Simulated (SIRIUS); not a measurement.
ZnCdSe2:

```xyz
4
Lattice="4.1505 0.0000 0.0000 0.0000 4.1505 0.0000 0.0000 0.0000 5.9620" Properties=species:S:1:pos:R:3 pbc="T T T"
Cd    0.0000    0.0000    0.0000
Se    2.0752    0.0000    1.6331
Se    0.0000    2.0752    4.3289
Zn    2.0752    2.0752    2.9810
```

The cell comes from a database or a generator and needn't be the stable form of this composition.

Base run:

| Item | Value |
| --- | --- |
| Program | SIRIUS 7.12.0 |
| Functional | PBEsol |
| Potentials or basis | all-electron FP-LAPW |
| Cutoff | 181 eV |
| Basis | apw+lo standard |
| k mesh | 7 × 7 × 5 |
| Occupations | fermi-dirac, width 0.05 eV |
| Spin | no spin polarisation |

Its results: band gap on the k mesh 0.66 eV, direct; largest force 0.052 eV/Å.

**Question.** The run is repeated on the same cell with these changes: functional from PBEsol to LDA. What comes out?

**Answer.** Band gap on the k mesh 0.52 eV, direct; largest force 0.066 eV/Å.

Wall times with 4 atoms in the input: LDA band structure, 6.1 min; PBEsol band structure, 6.6 min. They ran on one thread of Arm Neoverse V1. This isn't a like-for-like benchmark. The hosts were shared, so the times are rough.
